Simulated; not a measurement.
## ⁷¹Ga NMR of the central transition in GaH3O3

Cell: a Materials Project structure (computed, not necessarily an observed phase), taken as it stands.

```cif
data_GaH3O3
_symmetry_space_group_name_H-M 'R-3:H'
_symmetry_Int_Tables_number 148
_cell_length_a 10.5632
_cell_length_b 10.5632
_cell_length_c 6.3858
_cell_angle_alpha 90.000
_cell_angle_beta 90.000
_cell_angle_gamma 120.000
loop_
_atom_site_label
_atom_site_type_symbol
_atom_site_symmetry_multiplicity
_atom_site_Wyckoff_symbol
_atom_site_fract_x
_atom_site_fract_y
_atom_site_fract_z
Ga1 Ga 9 d 0.3333 0.1667 0.1667
Ga2 Ga 3 b 0.0000 0.0000 0.5000
H5 H 18 f 0.6955 0.9389 0.4884
H6 H 18 f 0.1864 0.0715 0.7709
O17 O 18 f 0.6058 0.8906 0.5751
O18 O 18 f 0.1471 0.9848 0.6772
```

One atom of each set is listed; the run and its k-mesh use a cell of 28 atoms with edges of 6.46, 6.46, 6.46 Å.

Level of theory: DFT, r2SCAN, plane waves and PAW, scalar-relativistic, 500 eV cutoff, Γ-centred 4×4×4 k-points, Fermi–Dirac smearing 0.02 eV.

⁷¹Ga has I = 3/2 and Q = 107.0 mb (Pyykkö 2018); at 9.4 T its Larmor frequency is ν₀ = 122.4 MHz. Only the quadrupole interaction is simulated: positions count from each site's isotropic chemical shift, and J coupling is left out, as are shift anisotropy and dipolar coupling, which fast spinning averages.

Question: Simulate the second-order pattern (fast magic-angle spinning, Gaussian broadening 0.05 kHz) of site Ga2 (6 O at 1.99 Å).

Answer: The calculation gives C_Q = -1.57 MHz and η = 0.00, so ν_Q = 0.783 MHz and the centre of gravity lies at -4.09 ppm (-0.501 kHz).

```tsv
offset (kHz)	height
-1.302	0
-1.264	1
-1.226	4
-1.187	5
-1.149	5
-1.111	5
-1.072	6
-1.034	6
-0.996	6
-0.957	6
-0.919	6
-0.881	6
-0.842	8
-0.804	37
-0.765	80
-0.727	60
-0.689	47
-0.650	42
-0.612	39
-0.574	37
-0.535	37
-0.497	37
-0.459	37
-0.420	38
-0.382	40
-0.344	43
-0.305	48
-0.267	57
-0.229	80
-0.190	100
-0.152	31
-0.113	1
```

An axis of threefold or higher order runs through Ga2, so V_zz lies along it and η is zero.

Run time: the run behind this (28 atoms in its input) took 57 s on one thread of Arm Neoverse V1. Command: `dft run input.yaml --threads 1 --pin off --max-ram 2560MiB --backend cpu --events-out ev --progress --plain --runs-dir out`. The host was shared, and the program was a development build.
